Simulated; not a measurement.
```yaml
crystal:
  lattice:
    - [3.54045614, 0.0, 0.0]
    - [0.0, 4.75547185, 0.0]
    - [0.0, 0.0, 8.39404235]
  atoms:
    - { symbol: Br, position: [0.0, 0.0, 0.66595786] }
    - { symbol: Br, position: [0.5, 0.5, 0.33404214] }
    - { symbol: Cr, position: [0.5, 0.0, 0.8787434], spin: 3.0 }
    - { symbol: Cr, position: [0.0, 0.5, 0.1212566], spin: 3.0 }
    - { symbol: S, position: [0.5, 0.5, 0.92950143] }
    - { symbol: S, position: [0.0, 0.0, 0.07049857] }
basis:
  ecutwfc: 420
  ecutrho_ratio: 4
kpoints:
  mp_grid: { grid: [6, 4, 4] }
hamiltonian:
  xc: pbe
scf:
  occupations: { method: gaussian, width: 0.05 }
output:
  forces: true
  stress: true
  eigenvalues: true
  populations: true
magnetization:
  spin_polarized: true
relax:
  f_tol: 0.03
  max_steps: 60
  cell: { stress_tol: 0.3 }
```

Task: What does this input ask for?

Result: It asks for a full relaxation of cell and atoms of CrSBr with PBE (scalar-relativistic), a cutoff of 420 eV (density cutoff 4 times that), a Γ-centred 6×4×4 mesh and Gaussian smearing of 0.05 eV, with collinear spin, starting moments 0.00, 0.00, 3.00, 3.00, 0.00, 0.00 μB on the atoms in order. Stop at forces under 0.03 eV/Å and stress under 0.3 GPa, or after 60 steps. Forces, stress and eigenvalues are wanted, and also Löwdin populations.

Task: How large is the problem?

Result: 54 valence electrons, 2897 plane waves at Γ (in the final cell), 8 symmetry operations and 36 irreducible k-points; it took 53 SCF iterations in all.

Launched as:
```sh
dft run input.yaml --threads 4 --pin off --max-ram 7168MiB --backend cpu --events-out ev --progress --plain --runs-dir out
```

Task: About how long does the run take on 4 threads of AMD EPYC 9R45 96-Core Processor (Zen 5), with other jobs on the host, and how much memory does it need?

Result: About 13 s, with a peak of 0.74 GiB.

The chain of runs began from a structure of the Materials Project database, expanded in volume; all values here are this work's own. Such entries can be computed or ordered models and not known phases.
